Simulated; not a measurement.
All numbers below come from DFT PBE, scalar-relativistic, plane waves, PAW. Settings: cutoff 420 eV, Γ-centred meshes spaced at most about 0.3 Å⁻¹, and about 0.25 Å⁻¹ or finer for metals (2π included), Gaussian smearing. No spin polarisation.

Each guess is relaxed in cell and atoms at zero pressure, on a coarse mesh first where it starts far from rest and then on a converged one. The steps can't lower the symmetry of the start, but it can rise. Energies are static (0 K, no zero-point motion).

This guess for Sn4As3 isn't its lowest structure:

```
Sn As
1.0
    -3.76888    3.76888    3.94141
     3.76888   -3.76888    3.94141
     3.76888    3.76888   -3.94141
Sn As
4 3
Cartesian
  1.7466 1.4647 4.8083
  2.0222 2.3041 0.8669
  -1.4648 1.7466 4.8083
  5.2337 2.0223 0.8668
  0.0000 0.0000 6.2996
  0.0000 0.0000 0.8576
  0.0000 0.0000 3.4911
```

**Question.** Where does the relaxation end?

**Answer.** I4 at 32.0 Å³/atom → I4/m at 30.2 Å³/atom. Conventional cell: a = 7.004 Å, c = 8.631 Å. Sn is surrounded by 3 As at 2.90–2.92 Å, 1 Sn at 3.08 Å and 2 Sn at 3.40 Å; As on a site of symmetry 4 is surrounded by 1 As at 2.69 Å, 4 Sn at 2.90 Å and 1 As at 3.24 Å; around As on a site of symmetry 4/m lie 2 As at 2.69 Å and 4 Sn at 2.92 Å.

```cif
data_structure
_symmetry_space_group_name_H-M 'P 1'
_symmetry_Int_Tables_number 1
_cell_length_a 6.5690
_cell_length_b 6.5690
_cell_length_c 6.5690
_cell_angle_alpha 115.568
_cell_angle_beta 115.568
_cell_angle_gamma 97.865
_cell_volume 211.71
loop_
_atom_site_label
_atom_site_type_symbol
_atom_site_fract_x
_atom_site_fract_y
_atom_site_fract_z
_atom_site_occupancy
Sn1 Sn 0.62485 0.81929 0.44414 1
Sn2 Sn 0.37515 0.18071 0.55586 1
Sn3 Sn 0.81929 0.37515 0.19444 1
Sn4 Sn 0.18071 0.62485 0.80556 1
As1 As 0.68798 0.68798 0.00000 1
As2 As 0.00000 0.00000 0.00000 1
As3 As 0.31202 0.31202 0.00000 1
```

**Question.** Compare it with the lowest Sn4As3 structure at this level.

**Answer.** It lies 279 meV/atom above the lowest of the 4 forms computed, a structure that the Crystallography Open Database (COD) lists. Space group R-3m (No. 166), trigonal, a = 4.147 Å, c = 36.852 Å. Sn on its first site has 3 As at 2.79 Å and 3 Sn at 3.34 Å; around Sn on its second site lie 3 As at 2.89 Å and 3 As at 3.07 Å; around As on a site of symmetry -3m lie 6 Sn at 2.89 Å; As on a site of symmetry 3m is surrounded by 3 Sn at 2.79 Å and 3 Sn at 3.07 Å. That form has 26.1 Å³/atom and no gap on its mesh, nor has the guess's end. Counting As atoms around Sn (those within 1.25 times the shortest such distance or 1.15 times the sum of covalent radii; a slash parts the counts of unlike sites), the guess's end has Sn 3 and the lowest form has Sn 3/6.

In R-3m, I4/m an odd number of electrons in the primitive cell allows no gap without spin; a larger cell or a magnetic state could open one. Some types were kept out of the candidates beforehand, so the set may lack a known form.
